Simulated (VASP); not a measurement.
Crystal: CdI2.

```
I Cd
1.0
     4.24400    0.00000    0.00000
    -2.12200    3.67541    0.00000
     0.00000    0.00000    6.85900
I Cd
2 1
Cartesian
  2.1220 1.2251 5.1497
  0.0000 2.4503 1.7093
  0.0000 0.0000 0.0000
```

| Property | Result |
| --- | --- |
| Program | VASP 6.6.1 |
| Task | single point |
| Functional | PBE |
| Potentials or basis | VASP PAW PBE potentials, release 64 (I, Cd) |
| Cutoff | 520 eV |
| k mesh | 7 × 7 × 4 |
| Occupations | fermi-dirac, width 0.05 eV |
| Spin | no spin polarisation |

On this cell: pressure 2.0 GPa; largest force 0.144 eV/Å; band gap on the k mesh 2.41 eV, indirect (least direct gap 2.61 eV).

The same run follows on a disturbed copy (atoms moved at random, drawn with an rms of 0.05 Å):

```
I Cd
1.0
     4.24400    0.00000    0.00000
    -2.12200    3.67541    0.00000
     0.00000    0.00000    6.85900
I Cd
2 1
Cartesian
  2.1509 1.1547 5.1767
  0.0220 2.4455 1.7007
  0.0368 -0.0489 -0.0429
```

What does the disturbed cell give?

The energy moves by +5.3 meV/atom; pressure 2.3 GPa; largest force 0.392 eV/Å; band gap on the k mesh 2.43 eV, indirect (least direct gap 2.61 eV).

Forces on the atoms (eV/Å):
```
I    0.011  0.048 -0.389
I    0.018 -0.057  0.116
Cd  -0.029  0.009  0.273
```

Stress tensor (GPa, compression positive):
```
 2.31  0.01  0.01
 0.01  2.26 -0.20
 0.01 -0.20  2.40
```

Caveats: spin-orbit coupling is left out, which moves the levels of the heavy elements; an odd mesh through Γ misses points on the zone boundary, where band edges often lie; this functional lacks dispersion, which binds the layers, so the pressure and a relaxed spacing across them are unreliable (some runs).

Cost: of two timed runs behind this (PBE single point; inputs of 3 atoms), the shorter took 25 s of wall time and the longer 67 s, on one MPI rank of Intel Xeon 6975P-C (Granite Rapids). Launch command: `mpirun -np 1 vasp_std > vasp.out`. The hosts were shared, so the times are rough.
